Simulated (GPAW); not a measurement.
# PtRh (R-3m) in GPAW: reference runs

Reference runs on PtRh: the cell as given.

All numbers are computed with GPAW 26.7.0; they aren't measurements. Logs are shortened: lines on timing, memory, paths and dates and some standing lists are left out, and cuts for length are marked. The log counts tension as positive stress, the text compression.

## (1) Starting point

Symmetry: R-3m, No. 166, trigonal system. The conventional cell has a = 2.741 Å, b = 2.741 Å, c = 13.429 Å, α = 90.00°, β = 90.00°, γ = 120.00°. Pt (site symmetry -3m) is surrounded by 6 Pt at 2.74 Å and 6 Rh at 2.74 Å. Rh (site symmetry -3m) has 6 Rh at 2.74 Å and 6 Pt at 2.74 Å as nearest neighbours.

The cell comes from a database or a generator and needn't be the stable form of this composition.

## (2) Single point, PBE

File run.py:

```python
from ase import Atoms
from ase.dft.bandgap import bandgap
from ase.io import write
from ase.units import Bohr, GPa
from gpaw import GPAW, PW
from gpaw.elf import elf_from_dft_calculation

atoms = Atoms(['Pt', 'Rh'],
              cell=[[1.370260657, 0.7911203592, 4.4762400203],
                    [-1.370260657, 0.7911203592, 4.4762400203],
                    [0.0, -1.5822407183, 4.4762400203]],
              scaled_positions=[[0.0, 0.0, 0.0],
                                [0.5, 0.5, 0.5]],
              pbc=True)

calc = GPAW(mode=PW(600),
            xc='PBE',
            kpts={'size': (11, 11, 11), 'gamma': True},
            occupations={'name': 'fermi-dirac', 'width': 0.05},
            nbands=29,
            convergence={'density': 1e-05, 'energy': 1e-05},
            maxiter=150,
            txt='gpaw.txt')
atoms.calc = calc
energy = atoms.get_potential_energy()
forces = atoms.get_forces()
stress = atoms.get_stress()
calc.write('gs.gpw')
write('result.traj', atoms)
print(f'Energy: {energy:.6f} eV')
print('Forces (eV/A):')
print(forces.round(4))
print('Stress (GPa):', (stress / GPa).round(3))
print('Fermi level:', round(calc.get_fermi_level(), 4), 'eV')
print(f'Gap: {bandgap(calc)[0]:.4f} eV, direct: {bandgap(calc, direct=True)[0]:.4f} eV')

# fields on the real-space grid
write('density.cube', atoms, data=calc.get_pseudo_density() * Bohr**3)
write('potential.cube', atoms, data=calc.get_electrostatic_potential())
write('elf.cube', atoms, data=elf_from_dft_calculation(calc).data)
```

Potentials or basis: GPAW PAW data sets (gpaw-data 1.2.1), pw.

The run is started by

```console
OMP_NUM_THREADS=1 python run.py
```

gpaw.txt:

```text
__  _  _
 | _ |_)|_||  |
 |__||  | ||/\| - 26.7.0

Input parameters:
  mode=PW(ecut=600.0),
  convergence={'density': 1e-05, 'energy': 1e-05},
  kpts=MonkhorstPack(size=(11, 11, 11), gamma=True),
  maxiter=150,
  nbands=29,
  occupations=Occupations(name='fermi-dirac', width=0.05),
  xc=XC(name='PBE')

Diagonalizing LCAO Hamiltonian
Converting LCAO to pw mode

       Rh

       Pt

Atoms  # Å, Bohr magnetons
|   | symbol |        x |        y |        z |    initial magnetic moments |
|---|--------|----------|----------|----------|-----------------------------|
| 0 |     Pt | 0.000000 | 0.000000 | 0.000000 | ( 0.0000,  0.0000,  0.0000) |
| 1 |     Rh | 0.000000 | 0.000000 | 6.714360 | ( 0.0000,  0.0000,  0.0000) |

Unit cell  # Å
| periodic |         x |         y |        z |  lengths |    angles |
|----------|-----------|-----------|----------|----------|-----------|
|      yes |  1.370261 |  0.791120 | 4.476240 | 4.747653 | 33.550535 |
|      yes | -1.370261 |  0.791120 | 4.476240 | 4.747653 | 33.550535 |
|      yes |  0.000000 | -1.582241 | 4.476240 | 4.747653 | 33.550535 |

Number of symmetries: 12
Symmetry operations  # r_c * U_cc + t_c -> r_c
|    | kind |            matrix            |
|----|------|------------------------------|
|  0 |  E   |  1, 0, 0,  0, 1, 0,  0, 0, 1 |
|  1 |  σ   |  1, 0, 0,  0, 0, 1,  0, 1, 0 |
|  2 |  σ   |  0, 1, 0,  1, 0, 0,  0, 0, 1 |
|  3 |  C3  |  0, 1, 0,  0, 0, 1,  1, 0, 0 |
|  4 |  C3  |  0, 0, 1,  1, 0, 0,  0, 1, 0 |
|  5 |  σ   |  0, 0, 1,  0, 1, 0,  1, 0, 0 |
|  6 |  C2  |  0, 0,-1,  0,-1, 0, -1, 0, 0 |
|  7 |  S6  |  0, 0,-1, -1, 0, 0,  0,-1, 0 |
|  8 |  S6  |  0,-1, 0,  0, 0,-1, -1, 0, 0 |
|  9 |  C2  |  0,-1, 0, -1, 0, 0,  0, 0,-1 |
| 10 |  C2  | -1, 0, 0,  0, 0,-1,  0,-1, 0 |
| 11 |  i   | -1, 0, 0,  0,-1, 0,  0, 0,-1 |

BZ-sampling:
  Number of BZ points: 1331
  Number of IBZ points: 146

  Monkhorst-Pack size: [11, 11, 11]
  Monkhorst-Pack shift: [0, 0, 0]

K-points  # in reciprocal-cell coordinates
|     |                                coordinates |     weight |
|-----|--------------------------------------------|------------|
|   0 | (  0.00000000,   0.00000000,   0.00000000) | 0.00075131 |
|   1 | (  0.09090909,   0.00000000,  -0.09090909) | 0.00450789 |
|   2 | (  0.09090909,   0.00000000,   0.00000000) | 0.00450789 |
|   3 | (  0.09090909,   0.09090909,  -0.09090909) | 0.00450789 |
|   4 | (  0.09090909,   0.09090909,   0.00000000) | 0.00450789 |
|   5 | (  0.09090909,   0.09090909,   0.09090909) | 0.00150263 |
|   6 | (  0.18181818,  -0.09090909,  -0.09090909) | 0.00450789 |
|   7 | (  0.18181818,   0.00000000,  -0.18181818) | 0.00450789 |
|   8 | (  0.18181818,   0.00000000,  -0.09090909) | 0.00901578 |
|   9 | (  0.18181818,   0.00000000,   0.00000000) | 0.00450789 |
| ... |                                            |            |
| 145 | (  0.45454545,   0.45454545,   0.45454545) | 0.00150263 |

Plane wave coefficients: 1007
Cutoff: 600.0 eV

Spin-components: 1 (collinear spins)
Bands:           29
Projectors:      12
Spin-degeneracy: 2
Datatype:        complex128

Parallelization:
  kpt:    1
  domain: 1
  band:   1

Density:
  Valence electrons: 31.0
  Components: 1
  Grid points: [27 27 27]
  Charge: 0.0  # |e|

Potential:
  Grid points: [27 27 27]

species:
  Pt:
    name:    Platinum
    Z:       78.0
    valence: 16
    core:    62
    charge:  0.0  # [|e|]
    compensation charges:
      type: gauss
      rc: 0.41  # [Å]
      lmax: 2
    cutoffs:
      filter: 2.26  # [Å]
      core: 2.26  # [Å]
    projectors
    | kind |    occ | energy [eV] | rcut [Å] |
    |------|--------|-------------|----------|
    |   6s |  1.000 |      -5.628 |    1.307 |
    |   5p |  6.000 |     -56.051 |    1.371 |
    |   6p |  0.000 |      -0.845 |    1.371 |
    |   5d |  9.000 |      -6.153 |    1.307 |
    |    s |        |      21.583 |    1.307 |
    |    d |        |      21.058 |    1.307 |

    Using partial waves for Pt as LCAO basis

  Rh:
    name:    Rhodium
    Z:       45.0
    valence: 15
    core:    30
    charge:  0.0  # [|e|]
    compensation charges:
      type: gauss
      rc: 0.38  # [Å]
      lmax: 2
    cutoffs:
      filter: 2.48  # [Å]
      core: 2.35  # [Å]
    projectors
    | kind |    occ | energy [eV] | rcut [Å] |
    |------|--------|-------------|----------|
    |   5s |  1.000 |      -4.297 |    1.270 |
    |   4p |  6.000 |     -50.429 |    1.381 |
    |   5p |  0.000 |      -0.852 |    1.381 |
    |   4d |  8.000 |      -5.942 |    1.244 |
    |    s |        |      22.915 |    1.270 |
    |    d |        |      21.270 |    1.244 |

    Using partial waves for Rh as LCAO basis

Reference energy: -630510.009768  # eV

eigensolver:
  PPCG
  Converge bands: occupied
  niter=2

density mixing:
  MSR1-Mixer
  Pratt-step length: 0.05
  Maximum mixing coefficient: 0.75
  Old densities: 10
  SVD Regularization: 0.005
  Good broyden scale: 1.0
  Trust region scale: 1.0
  Backstep threshold: 4.0
  History deletion threshold: 6.0
  Fourier metric: weight=20.0, sigma=0.015

occupation numbers:
  Fermi-Dirac:
    width: 0.0500  # eV

poisson solver:
  ecut: 4800.0  # eV

xc functional:
  name: PBE with 2 nearest neighbor stencil

convergence criteria:
[... 6 lines left out ...]
|iter     | |      energy | eigst |  dens |
|---------|-|-------------|-------|-------|
|iter:   1| |  -14.941068 | +0.14 |       |
|iter:   2| |  -14.592370 | -2.65 | -1.13 |
|iter:   3| |  -14.171713 | -2.18 | -1.19 |
|iter:   4| |  -13.741596 | -2.64 | -1.31 |
|iter:   5| |  -13.720687 | -3.72 | -1.98 |
|iter:   6| |  -13.718204 | -3.64 | -2.40 |
|iter:   7| |  -13.718093 | -4.17 | -2.73 |
|iter:   8| |  -13.718148c| -5.64 | -3.68 |
|iter:   9| |  -13.718147c| -6.66 | -3.94 |
|iter:  10| |  -13.718148c| -7.45c| -4.42 |
|iter:  11| |  -13.718147c| -8.27c| -5.01c|

Converged in 11 steps
Energy contributions relative to reference atoms: (reference = -630510.009768)

Energy contributions:
  Kinetic:          -8.398579
  Coulomb:           4.091658
  Zero:             -0.597647
  External:          0.000000
  Xc:               -8.796252
  Entropy:          -0.034653
  Spinorbit:         0.000000
  ----------------------------
  Free energy:     -13.735473
  Extrapolated:    -13.718147

dipole moment: (-0.000000, -0.000000, -46.116736)  # |e|*Ang

Fermi level: 11.869
Eigenvalues  # (at kpt = [0.000, 0.000, 0.000])
| band index |      eig [eV] | occ [0-2] |
|------------|---------------|-----------|
|          0 |       -41.236 |     2.000 |
|        ... |               |           |
|          7 |         5.344 |     2.000 |
|          8 |         7.965 |     2.000 |
|          9 |         7.965 |     2.000 |
|         10 |         8.547 |     2.000 |
|         11 |         8.719 |     2.000 |
|         12 |         8.719 |     2.000 |
[... 8 lines left out ...]
|         21 |        32.464 |     0.000 |
|         22 |        32.464 |     0.000 |
|        ... |               |           |
|         28 |        39.889 |     0.000 |

No gap
No difference between direct/indirect transitions

Forces  # eV/Ang
|       x |        y |       z |
|---------|----------|---------|
| 0.00000 |  0.00000 | 0.00000 |  # Pt   0
| 0.00000 | -0.00000 | 0.00000 |  # Rh   1

Stress tensor  # eV/Ang^3
|         x |         y |         z |
|-----------|-----------|-----------|
| -0.039580 |  0.000000 | -0.000000 |
|  0.000000 | -0.039580 |  0.000000 |
| -0.000000 |  0.000000 | -0.037991 |

# Writing to gs.gpw (mode='')
```

Wall time 2.8 min (1 thread of Arm Neoverse V2, shared host); peak memory 0.26 GiB.

Results:

| Property | Result |
| --- | --- |
| Free energy | -13.7355 eV |
| Pressure | 6.3 GPa |
| Band gap on the k mesh | none (metal or under the smearing width) |

Levels at points of the mesh, in eV from the Fermi level:
| k point | band 13 | band 14 | band 15 | band 16 | band 17 | band 18 | band 19 | band 20 |
| --- | --- | --- | --- | --- | --- | --- | --- | --- |
| (0.00, 0.00, 0.00) | -3.15 | -1.31 | -1.31 | 0.09 | 0.29 | 0.29 | 7.20 | 14.97 |

Caveat: the program warned that so skewed a cell can give wrong results.
